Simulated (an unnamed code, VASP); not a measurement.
**One calculation of MgSb, two programs**

File INCAR:

```
ALGO = Normal
EDIFF = 1E-7
ENCUT = 520
GGA = PE
ISIF = 2
ISMEAR = 1
LASPH = True
LCHARG = False
LREAL = False
LWAVE = False
NBANDS = 10
NELM = 60
PREC = Accurate
SIGMA = 0.1
```

The input KPOINTS:

```
k-points
0
Gamma
  7 7 7
```

Contents of POSCAR:

```
MgSb
1.0
    0.0000000000      3.0020965228      3.0020965228
    3.0020965228      0.0000000000      3.0020965228
    3.0020965228      3.0020965228      0.0000000000
Mg Sb
1 1
Direct
    0.0000000000      0.0000000000      0.0000000000
    0.5000000000      0.5000000000      0.5000000000
```

Input for the unnamed code:

```yaml
crystal:
  lattice:
    - [0.0, 3.002096522848231, 3.002096522848231]
    - [3.002096522848231, 0.0, 3.002096522848231]
    - [3.002096522848231, 3.002096522848231, 0.0]
  atoms:
    - { symbol: Mg, position: [0.0, 0.0, 0.0] }
    - { symbol: Sb, position: [0.5, 0.5, 0.5] }
basis:
  ecutwfc: 500.0
kpoints:
  mp_grid:
    grid: [7, 7, 7]
hamiltonian:
  xc: pbe
scf:
  occupations:
    method: cold
output:
  stress: true
```

The cell comes from a database or a generator and needn't be the stable form of this composition.

Alike in both runs: task single point; functional PBE; k mesh 7 × 7 × 7; no spin polarisation.

|  | VASP | unnamed code |
| --- | --- | --- |
| version | VASP 6.6.1 | unnamed code |
| potentials or method | VASP PAW PBE potentials, release 64 (Mg, Sb) | plane waves, PAW |
| plane-wave cutoff (eV) | 520 | 500 |
| occupations | methfessel-paxton of order 1, width 0.1 eV | cold |
| valence electrons in the cell | 7 | 25 |

|  | VASP | unnamed code | unnamed code less VASP |
| --- | --- | --- | --- |
| pressure (GPa) | -1.2 | -1.2 | +0.02 |

The two sets of potentials don't hold the same shells in valence.

The runs have no spin-orbit coupling, so splittings on Sb are missing.
